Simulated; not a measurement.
## Polymorphs of LuSb

**The experiment to reproduce.**

From “Electronic structure of RSb (R = Y, Ce, Gd, Dy, Ho, Tm, Lu) studied by angle-resolved photoemission spectroscopy”, 2017, arxiv:1704.06237, for a bulk crystal of LuSb: lattice constant a 6.06 Å.

The comparison with the calculation stands at the end.

Level of theory: DFT, PBE, scalar-relativistic, spin polarisation where moments were expected; plane waves to 420 eV with PAW datasets, Gaussian smearing of 0.05 eV.

6 relaxed cells of LuSb are compared, each from another structure type and at zero pressure. Energies are at 0 K and, with meshes that differ between cells, good to about 5 meV/atom.

```
     start  final group  ΔE (meV/atom)  V (Å³/atom)                 gap (eV)  B0 (GPa)  unlike neighbours of Lu  their mean distance (Å)
  rocksalt        Fm-3m              0        28.23  semimetal (overlap 1.3)        61                        6                     3.04
 NiAs-type     P6_3/mmc             24        29.01  semimetal (overlap 1.1)        60                        6                     3.07
  antiNiAs     P6_3/mmc            188        28.33  semimetal (overlap 0.5)        57                        6                     3.05
   WC-type        P-6m2            243        29.29  semimetal (overlap 0.2)        57                        6                     3.09
 CsCl-type        Pm-3m            346        26.14  semimetal (overlap 1.0)        66                        8                     3.24
zincblende        F-43m            488        40.06                     1.57        39                        4                     2.96
```

Unlike neighbours are counted within 20 % of the shortest unlike distance from the first Lu site.

The lowest is the rocksalt start (final group Fm-3m), 24 meV/atom under the NiAs-type start (final group P6_3/mmc); for scale, kT at 300 K is 26 meV. The bonds lengthen as the coordination of Lu rises (2.96 Å with 4 neighbours, 3.06 Å with 6 neighbours, a mean of 4 cells, 3.24 Å with 8 neighbours), since the same electrons are shared among more bonds, and yet the volume falls (40.1, 28.7, 26.1 Å³/atom), because higher coordination packs the atoms more densely.

Pressure favours denser forms. At roughly what pressure would one of these overtake the lowest?

The CsCl-type start (final group Pm-3m). Enthalpies E + PV meet where P = ΔE/ΔV = 0.346 eV / (28.23 − 26.14) Å³ × 160.2 GPa Å³/eV ≈ 27 GPa. This takes both volumes at zero pressure; it is 43 % of the lower form's bulk modulus, so compression changes it a good deal and the figure is a rough guide only. A structure not listed may step in earlier.

Experiment finds the rocksalt form (Fm-3m) with a = 6.06 Å (quoted in “Electronic structure of RSb (R = Y, Ce, Gd, Dy, Ho, Tm, Lu) studied by angle-resolved photoemission spectroscopy”, 2017, arxiv:1704.06237); the calculation gives a = 6.090 Å (+0.5 %). The calculated cell is static, the measured one thermally expanded. It is also the lowest candidate here.

Only the structures tried are compared; a structure that wasn't tried may lie lower. Spin–orbit coupling is left out, which matters for the heaviest elements here. Semimetal marks a closed-shell electron count whose filled and empty bands touch or overlap (in eV, over the k-mesh); semilocal functionals overstate such overlaps, so the smaller ones may in fact be gaps. Gaps are (generalised) Kohn–Sham gaps.

All runs used the PAW datasets of the set soft_2.

Wall times with 2 to 4 atoms in the input, where recorded: PBE single point (27 runs), 3.2 to 50 s each; PBE fixed-volume relaxation (21 runs), 11 to 36 s each. They ran on 2 threads of various Arm Neoverse and Intel Xeon processors. Launch command: `dft run input.yaml --threads 2 --pin off --max-ram 2662MiB --backend cpu --events-out ev --progress --plain --runs-dir out`. Each time covers all that its run computed. The hosts were shared with other jobs. The program was a development build.
